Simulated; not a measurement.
Write the native input for the program that does the following.

```yaml
Task: single point
Functional: PBEsol
Potentials_or_basis: built-in PAW
Cutoff: "420 eV (not typed: the program's choice for these potentials)"
k_mesh: 11 × 11 × 7
Occupations: fermi-dirac, width 0.05 eV
Spin: no spin polarisation
```

The system is CuPd.

```xyz
2
Lattice="1.5173 -2.1970 0.0000 1.5173 2.1970 0.0000 0.0000 0.0000 4.1880" Properties=species:S:1:pos:R:3 pbc="T T T"
Pd    1.4962   -0.0181    2.0930
Cu    0.0474    0.0556    0.0285
```

The cell comes from a database or a generator and needn't be the stable form of this composition.

The cell isn't the ideal one: atoms moved at random, drawn with an rms of 0.05 Å.

One way to write it, as run:

input.yaml

```yaml
crystal:
  lattice:
    - [1.517327, -2.19697, 0.0]
    - [1.517327, 2.19697, 0.0]
    - [0.0, 0.0, 4.187999]
  atoms:
    - { symbol: Pd, position: [0.497158, 0.488926, 0.499766] }
    - { symbol: Cu, position: [0.002975, 0.028267, 0.006807] }
hamiltonian:
  xc: pbesol
  pseudopotentials: { kind: paw }
kpoints:
  mp_grid: { grid: [11, 11, 7] }
scf:
  occupations: { method: fermi_dirac, width: 0.05 }
output:
  forces: true
  stress: true
  eigenvalues: true
  write_density: true
  write_potential: true
  elf: true
  volumetric_format: npy
```

Potentials or basis: built-in PAW.

Command:

```console
$ dft run input.yaml --threads 2 --pin off --max-ram 5632MiB --backend cpu --events-out ev --progress --plain --runs-dir out
```

It gave:

| Quantity | Value |
| --- | --- |
| Pressure | -8.2 GPa |
| Largest force | 0.314 eV/Å |
| Band gap on the k mesh | none (metal or under the smearing width) |

Caveat: the PAW data sets come from PBE, with cores solved anew for the run's functional, which leaves a small shift of forces and pressure.

Wall time 12 s on 2 threads of AMD EPYC 7R13 Processor (Zen 3), on a shared host, peak memory 0.58 GiB.
